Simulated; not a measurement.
Crystal: NbRh.

```xyz
2
Lattice="2.8420 0.0000 0.0000 0.0000 2.8420 0.0000 0.0000 0.0000 3.8090" Properties=species:S:1:pos:R:3 pbc="T T T"
Rh    1.4210    1.4210    1.9045
Nb    0.0000    0.0000    0.0000
```

| Property | Result |
| --- | --- |
| Program | unnamed code |
| Task | phonons |
| Functional | PBE |
| Potentials or basis | built-in PAW |
| Cutoff | 420 eV (not typed: the program's choice for these potentials) |
| k mesh | 8 × 8 × 6 |
| Occupations | fermi-dirac, width 0.05 eV |
| Spin | no spin polarisation |
| q mesh | 2 × 2 × 2 |
| Path | [["G", "X", "M", "G", "Z", "R", "A", "Z"], ["X", "R"], ["M", "A"]] |
| Points for each segment of the path | 8 |

Problem. Is this structure dynamically stable at this level, and how far does the spectrum reach?

Solution. Yes, as far as this q mesh shows: no mode on the path is imaginary. The highest frequency is 263 cm⁻¹.

A q mesh this small can miss soft modes between its points.

Caveat: the q mesh is small, so phonon branches between its points and thermal values are rough.

Timing: the PBE phonon run behind this took 88 s of wall time on 2 threads of AMD EPYC (Zen 3), with a peak memory of 0.57 GiB. The command was `dft run input.yaml --threads 2 --pin off --max-ram 5632MiB --backend cpu --events-out ev --progress --plain --runs-dir out`. The host was shared, so the time is rough. The program was a development build.
